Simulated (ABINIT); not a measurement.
TaN:

```
Ta N
1.0
     0.00000    2.21132    2.21132
     2.21132    0.00000    2.21132
     2.21132    2.21132    0.00000
Ta N
1 1
Direct
  0.50000 0.50000 0.50000
  0.00000 0.00000 0.00000
```

The cell comes from a database or a generator and needn't be the stable form of this composition.

Base run:

| Quantity | Value |
| --- | --- |
| Program | ABINIT 10.8.3 (patched build) |
| Functional | PBEsol |
| Potentials or basis | PseudoDojo NC SR PBEsol v0.4.1 standard |
| Cutoff | 1143 eV |
| k mesh | 10 × 10 × 10 |
| Occupations | fermi-dirac, width 0.05 eV |
| Spin | no spin polarisation |

Its results: band gap on the k mesh none (metal or under the smearing width); pressure -11.1 GPa.

Task: After a change of settings the same cell gave: band gap on the k mesh none (metal or under the smearing width); pressure -6.7 GPa. Which change was it?
A. functional from PBEsol to r2SCAN; potentials or basis from PseudoDojo NC SR PBEsol v0.4.1 standard to SG15 NC PBE v1.2; cutoff from 1143 eV to 1306 eV; valence electrons from 18 to 32
B. functional from PBEsol to r2SCAN; potentials or basis from PseudoDojo NC SR PBEsol v0.4.1 standard to PseudoDojo NC SR PBE v0.4.1 standard; cutoff from 1143 eV to 1361 eV
C. functional from PBEsol to r2SCAN; potentials or basis from PseudoDojo NC SR PBEsol v0.4.1 standard to unnamed-code NC r2SCAN; cutoff from 1143 eV to 1497 eV
D. functional from PBEsol to r2SCAN; potentials or basis from PseudoDojo NC SR PBEsol v0.4.1 standard to JTH PAW PBE v2.0; cutoff from 1143 eV to 844 eV

Result: B.

Caveats: a meta-GGA on potentials with a model core is unreliable (some runs); the potentials were made for another functional, which shifts forces and pressure (some runs); spin-orbit coupling is left out, which moves the levels of the heavy elements (some runs).

Wall-clock times with 2 atoms in the input: PBEsol single point, 33 s on one thread; r2SCAN band structure (5 runs), 33 s to 4.2 min each on 4 MPI ranks. They ran on Intel Xeon 6975P-C (Granite Rapids). Launch command of the longest: `mpirun --bind-to none -np 4 abinit run.abi > log 2>&1`. The times give a sense of scale, and aren't a controlled comparison. The hosts were shared with other jobs, which can slow a run.
